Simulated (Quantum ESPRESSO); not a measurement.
CsI: dielectric tensor and Born charges under several settings

```
Cs I
1.0
     4.56670    0.00000    0.00000
     0.00000    4.56670    0.00000
     0.00000    0.00000    4.56670
Cs I
1 1
Direct
  0.00000 0.00000 0.00000
  0.50000 0.50000 0.50000
```

All runs used Quantum ESPRESSO 7.5; k mesh 4 × 4 × 4, shifted; given cell; cutoff 952 eV; occupations smeared at first, fixed for the response.

```csv
level,potentials,spin,ε∞ (diagonal)
PBE,PseudoDojo 0.4 FR PBE standard,"spin-orbit coupling, no magnetisation",3.33
PBE,PseudoDojo 0.4.1 SR PBE standard,no spin polarisation,?
```

Question: What stands in the row left open?

Answer: ε∞ 3.30.

Run times: of two timed runs behind this (inputs of 2 atoms), the shorter took 44 s of wall time and the longer 3.3 min, on one thread of Arm Neoverse V1. The hosts were shared, so the times are rough.
